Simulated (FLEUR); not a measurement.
A run of FLEUR MaX-R8.1 (later development tree) is set up as follows.

File inp.xml:

```xml
<?xml version="1.0" encoding="UTF-8" standalone="no"?>
<fleurInput fleurInputVersion="0.39">
   <comment>
      YbSi2                                                                                               
   </comment>
   <calculationSetup>
      <cutoffs Kmax="5.19" Gmax="16.1" GmaxXC="16.1" numbands="0"/>
      <scfLoop itmax="100" minDistance="0.0002" maxIterBroyd="50" imix="Anderson" alpha="0.05" precondParam="0.0" spinf="2.0" sdNocoIR="T"/>
      <coreElectrons ctail="T" frcor="F" kcrel="0" coretail_lmax="0"/>
      <xcFunctional name="PBEs" relativisticCorrections="F"/>
      <magnetism jspins="2"/>
      <soc l_soc="F" theta="0.0" phi="0.0" spav="F"/>
      <expertModes spex="0" secvar="F"/>
      <geometryOptimization l_f="F" forcealpha="1.0" forcemix="BFGS" epsdisp="0.00001" epsforce="0.00001"/>
      <ldaU l_linMix="F" mixParam="0.05" spinf="1.0"/>
   </calculationSetup>
   <cell>
      <bzIntegration valenceElectrons="48.0" mode="hist" fermiSmearingEnergy="0.00183747">
         <kPointListSelection listName="default-1"/>
         <!-- k-points included here -->
         <xi:include xmlns:xi="http://www.w3.org/2001/XInclude" href="kpts.xml"> </xi:include>
      </bzIntegration>
      <!-- symmetry operations included here -->
      <xi:include xmlns:xi="http://www.w3.org/2001/XInclude" href="sym.xml"> </xi:include>
      <bulkLattice scale="1.0">
         <bravaisMatrix>
            <row-1>    7.1261572158665993     0.0000000000000000     0.0000000000000000</row-1>
            <row-2>   -3.5630786079332997     6.1714331803568419     0.0000000000000000</row-2>
            <row-3>    0.0000000000000000     0.0000000000000000     7.7440976586107997</row-3>
         </bravaisMatrix>
      </bulkLattice>
   </cell>
   <atomSpecies>
      <species name="Ytterbium 1.001" element="Yb" atomicNumber="70">
         <mtSphere radius="2.6" gridPoints="879" logIncrement="0.015"/>
         <atomicCutoffs lmax="10" lnonsphr="10"/>
         <electronConfig flipSpins="F">
            <coreConfig>(1s1/2) (2s1/2) (2p1/2) (2p3/2) (3s1/2) (3p1/2) (3p3/2) (4s1/2) (3d3/2) (3d5/2) (4p1/2) (4p3/2) (4d3/2) (4d5/2)</coreConfig>
            <valenceConfig>(5s1/2) (5p1/2) (5p3/2) (6s1/2) (4f5/2) (4f7/2)</valenceConfig>
         </electronConfig>
         <energyParameters s="6" p="5" d="5" f="4"/>
         <ldaU l="3" U="3" J="0.0" l_amf="F"/>
         <lo type="SCLO" l="0" n="5" eDeriv="0"/>
         <lo type="HELO" l="1" n="6" eDeriv="0"/>
         <lo type="HELO" l="1" n="6" eDeriv="1"/>
         <lo type="SCLO" l="2" n="5" eDeriv="2"/>
      </species>
      <species name="Silicon (Si)" element="Si" atomicNumber="14">
         <mtSphere radius="1.89" gridPoints="631" logIncrement="0.018"/>
         <atomicCutoffs lmax="8" lnonsphr="8"/>
         <electronConfig flipSpins="F">
            <coreConfig>(1s1/2)</coreConfig>
            <valenceConfig>(2s1/2) (2p1/2) (2p3/2) (3s1/2) (3p1/2) (3p3/2)</valenceConfig>
            <stateOccupation state="(3p1/2)" spinUp="0.333333" spinDown="0.333333"/>
            <stateOccupation state="(3p3/2)" spinUp="0.666667" spinDown="0.666667"/>
         </electronConfig>
         <energyParameters s="3" p="3" d="3" f="4"/>
         <lo type="SCLO" l="0" n="2" eDeriv="0"/>
         <lo type="SCLO" l="1" n="2" eDeriv="0"/>
         <lo type="SCLO" l="2" n="3" eDeriv="2"/>
         <lo type="SCLO" l="3" n="4" eDeriv="2"/>
      </species>
   </atomSpecies>
   <atomGroups>
      <atomGroup species="Ytterbium 1.001">
         <relPos label="                   1">.0000000000 .0000000000 .0000000000</relPos>
         <force calculate="T" relaxXYZ="TTT"/>
      </atomGroup>
      <atomGroup species="Silicon (Si)">
         <relPos label="                   2">-1.000/3.000 1.000/3.000 1.000/2.000</relPos>
         <relPos label="                   3">1.000/3.000 -1.000/3.000 1.000/2.000</relPos>
         <force calculate="T" relaxXYZ="TTT"/>
      </atomGroup>
   </atomGroups>
   <output dos="F" band="F" slice="F">
      <checks vchk="F" cdinf="F"/>
      <bandDOS minEnergy="-.5*Htr" maxEnergy="0.5*Htr" sigma="0.015" storeEVData="T"/>
      <vacuumDOS vacdos="F" integ="F" star="F" nstars="0" locx1="0.0" locy1="0.0" locx2="0.0" locy2="0.0" nstm="0" tworkf="0.0"/>
      <unfoldingBand unfoldBand="F" supercellX="1" supercellY="1" supercellZ="1"/>
      <plotting iplot="0" polar="F">
         <plot TwoD="T" vec1="  1.0  0.0  0.0" vec2="  0.0  1.0  0.0" vec3="  0.0  0.0  1.0" zero="  0.0  0.0  0.0" file="plot"/>
      </plotting>
      <chargeDensitySlicing numkpt="0" minEigenval="0.0" maxEigenval="0.0" nnne="0" pallst="F"/>
      <specialOutput eonly="F"/>
      <moessbauerParams electricFieldGradient="T" isomerShift="T" coreHyperfine="T" valenceHyperfine="T"/>
      <magneticCircularDichroism mcd="F" energyLo="-10.0" energyUp="0.0"/>
   </output>
  <!-- We include the file relax.xml here to enable relaxations (see documentation) -->
  <xi:include xmlns:xi="http://www.w3.org/2001/XInclude" href="relax.xml"> <xi:fallback/> </xi:include>
</fleurInput>
```

The input crystal.txt:

```
YbSi2
&input cartesian=F /
3.7710000000  0.0000000000  0.0000000000
-1.8855000000  3.2657817977  0.0000000000
0.0000000000  0.0000000000  4.0980000000
1.8897261246
1.0 1.0 1.0

3
70 0.0000000000  0.0000000000  0.0000000000 : 1.001
14 0.6666666667  0.3333333333  0.5000000000
14 0.3333333333  0.6666666667  0.5000000000

&kpt div1=6 div2=6 div3=6 gamma=T /
```

Potentials or basis: all-electron, FLAPW.

The run is started by

```bash
$ inpgen -f crystal.txt -profile fastHighL
$ # inp.xml edited to the form shown
$ fleur_MPI -warn_only
```

(1) Predict the band gap on the k mesh.

(2) Predict the net moment.

Results:

(1) none (metal or under the smearing width).

(2) 0.00 μB per cell.

Caveat: spin-orbit coupling is left out, which moves the levels of the heavy elements.

The PBEsol+U single point behind this (3 atoms in its input) needed 10 min on one thread of Arm Neoverse V1. Command: `inpgen -f crystal.txt -profile fastHighL; fleur_MPI -warn_only`. The host was shared, so the time is rough.
